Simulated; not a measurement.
SrCuO2, a database entry at a rescaled volume

```
Sr Cu O
1.0
     3.53224    0.00000    0.00000
     1.76612   -8.08798   -3.88496
     1.76612    8.08798   -3.88496
Sr Cu O
4 4 8
Direct
  0.12500 0.54360 0.20640
  0.62500 0.04360 0.70640
  0.37500 0.95640 0.29360
  0.87500 0.45640 0.79360
  0.12500 0.81400 0.93600
  0.62500 0.31400 0.43600
  0.37500 0.68600 0.56400
  0.87500 0.18600 0.06400
  0.12500 0.93000 0.82000
  0.62500 0.43000 0.32000
  0.37500 0.57000 0.68000
  0.87500 0.07000 0.18000
  0.12500 0.69700 0.05300
  0.62500 0.19700 0.55300
  0.37500 0.80300 0.44700
  0.87500 0.30300 0.94700
```

Single point with PBE, with U_eff = 5.57 eV on Cu d (all-electron-ortho-atomic projectors), collinear spin. Cutoff 420 eV, PAW datasets, 6×6×6 Γ-centred k mesh, gaussian filling (width 0.0153 eV).

Magnetic state (reached from a saved solution, and it need not be the lowest): Cu5 up, Cu6 down, Cu7 up, Cu8 down.

(1) Which atom feels the largest force, and which way?

(2) Metal or insulator? Give the gap.

(3) What do density and ELF say about some of the short contacts?

(4) Which element gives electrons and which takes them?

(5) Is the cell too large or too small?

(6) Which orbitals make up the band edges?

(7) How large are the moments?

Origin: a database entry at a rescaled volume.

Results:

(1) The largest is on O14 (and as large on other atoms): 0.71 eV/Å, components (0.00, 0.71, -0.01). It makes 179° with the line to a nearest neighbour, Cu6 at 1.89 Å, pointing away from it.

(2) The gap is 1.37 eV, indirect or between spins (the least direct gap found is 1.39 eV).

(3) Cu–O at 1.88 Å: least valence density 0.78 e/Å³ and ELF 0.23 there. Sr–O at 2.48 Å: least valence density 0.26 e/Å³ and ELF 0.09 there, a closed-shell (ionic or weak) contact. Both are smooth PAW fields, read partly inside the augmentation spheres.

(4) Bader charges in e: Sr +1.53, Cu +0.94, O -1.33 to -1.13. In the mean Sr gives up most and O takes most.

(5) The pressure is 7.7 GPa (compression positive), so with the atoms held at these fractions the cell would first expand. The principal stresses 4.1, 8.8, 10.2 GPa differ, so its shape would change too.

(6) Within 0.7 eV of the edges, the states project mainly on O p (70 %) and Cu d (23 %) below the gap and on Cu d (48 %) and O p (44 %) above it.

(7) Cu5 +0.48, Cu6 -0.48, Cu7 +0.48, Cu8 -0.48 μB of spin moment in Bader basins; net size 0.00 μB a cell.

Time and hardware: the run behind this (16 atoms in its input) took 13 min of wall time on 2 threads (processor not recorded). The program was a development build.
